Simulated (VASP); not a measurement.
Input of a VASP 6.6.1 run:

File INCAR:

```
SYSTEM = Be8H15O16
ALGO     = Fast           ! electronic algorithm
EDIFF    = 1E-6           ! SCF threshold, eV
ENCUT    = 520            ! plane-wave cutoff, eV
GGA      = PS             ! functional
ISIF     = 2              ! what is computed and relaxed
ISMEAR   = -1             ! smearing method
LASPH    = .True.         ! aspherical terms in the spheres
LCHARG   = .True.         ! write CHGCAR
LELF     = .True.         ! ELF
LREAL    = Auto         
LVHAR    = .True.       
LWAVE    = .False.        ! write WAVECAR
NBANDS   = 88             ! bands
NELECT   = 128.0        
NELM     = 100            ! most SCF steps
PREC     = Accurate       ! precision mode
SIGMA    = 0.05           ! smearing width, eV
```

The input KPOINTS:

```
k-points
0
Gamma
  2 2 2
  0 0 0
```

POSCAR

```
Be8H15O16
1.0
   -4.5098960000     -4.6574550000      0.0000000000
    4.5098960000     -4.6574550000      0.0000000000
    0.0000000000      0.0000000000      7.0281110000
Be H O
8 15 16
Direct
    0.8933208591      0.9258271520      0.8329549718
    0.8778706433      0.4096780287      0.3542915017
    0.1203314926      0.5054179779      0.0981913917
    0.1419869993      0.1935181210      0.6485241909
    0.4663757583      0.4043787632      0.8934406414
    0.3477291327      0.8345474540      0.4143503140
    0.5980393449      0.1081832595      0.1790523798
    0.6293840869      0.6520453633      0.6269536722
    0.8474810335      0.5309327140      0.8339794292
    0.8850095656      0.7326335463      0.4374432902
    0.9611542333      0.1413792319      0.0945915624
    0.3901999279      0.5191164262      0.5083442763
    0.7337858709      0.2956604684      0.6260999577
    0.0888469482      0.8688649353      0.1551199177
    0.2405168568      0.1477209254      0.3692741905
    0.1092555282      0.4853395887      0.7673470154
    0.3757054156      0.0649000223      0.9681691140
    0.3316864052      0.6777919473     -0.0108706308
    0.9092235055      0.1411570135      0.4344695182
    0.1358570983      0.8203518184      0.7568178704
    0.5655040219      0.3762978850      0.1826379805
    0.5728664776      0.7965079984      0.2461258793
    0.6163207260      0.9960190605      0.7916636490
    0.8038348367      0.6218794214      0.4496229499
    0.9537972454      0.6309738366      0.9073277300
    0.8972129335      0.2563999302      0.5304270237
    0.4005452266      0.5507038998      0.0622784700
    0.6676590744      0.4502261225      0.7565475275
    0.1515954228      0.7486601889      0.2272161040
    0.0280470355      0.3272113621      0.2165873590
    0.2206257545      0.3838889429      0.7725831308
    0.2319976194      0.0636788821      0.4751632409
    0.4749648519      0.1831842875      0.9735332865
    0.3988578697      0.6521453069      0.5751474329
    0.8281903904      0.0554896452      0.0423869230
    0.0983037831      0.9780136478      0.7819028470
    0.6211205668      0.3115347138      0.2853398303
    0.4818406482      0.8904753484      0.2378021633
    0.6882239303      0.8905567557      0.7054384884
```

Potentials or basis: VASP PAW PBE potentials, release 64 (Be, H, O).

Launch:

```console
$ cat potpaw_PBE.64/Be/POTCAR potpaw_PBE.64/H/POTCAR potpaw_PBE.64/O/POTCAR > POTCAR
$ mpirun -np 1 vasp_std > vasp.out
```

Task: Estimate the band gap on the k mesh.

Result: 3.33 eV, indirect (least direct gap 3.39 eV).

Task: Estimate the largest force.

Result: 11.995 eV/Å.

Forces on the atoms (eV/Å):
```
Be    1.176   3.507   3.506
Be    2.019   0.992   0.095
Be    1.607  -1.073   0.230
Be   -0.448   0.939   0.647
Be    0.283   0.579  -1.608
Be    2.182   1.459  -0.944
Be   -1.790   0.141  -2.439
Be   -1.073  -1.467   0.559
H     0.336  -0.849   1.229
H     0.347  -4.165  -0.833
H     1.435   2.007  -0.423
H     0.277   0.244   0.262
H     0.361  -1.815   0.931
H    -0.671   0.685   0.739
H     1.350  -1.427  -2.868
H     1.746  -0.610   0.559
H     1.015  -1.652  -0.333
H    -2.250  -0.039   1.856
H     0.240   0.103   1.038
H     1.490  -1.544   0.027
H     3.681  -1.129  -3.078
H   -11.994   0.086  -0.100
H    -0.181   0.844  -0.689
O     0.226   3.735   0.518
O    -0.617  -0.450  -0.207
O    -0.919   1.385   1.446
O     2.158   0.307  -2.624
O    -0.466   1.809  -0.910
O     1.214   1.168   0.837
O    -1.170  -2.228  -1.762
O    -3.033   1.302  -1.368
O    -2.233   0.697   2.293
O    -1.912   3.198   0.846
O     1.835  -0.475  -2.387
O    -1.435  -1.006   0.408
O    -2.942  -1.531  -0.998
O    -2.876   0.017   4.550
O    10.581  -3.135   0.210
O     0.450  -0.609   0.784
```

Caveat: the k mesh is coarse (spacing up to 0.48 Å⁻¹), so the values aren't converged; the cell carries a net charge on a neutralising background, which shifts energy and pressure; the cell is charged against a uniform background, so pressure and absolute levels hang on convention; the PAW data sets were made with another functional, which shifts forces and pressure a little.

The PBEsol single point behind this (39 atoms in its input) took 6.1 min on one MPI rank of AMD EPYC 7R43 (Zen 3). The host was shared with other jobs.
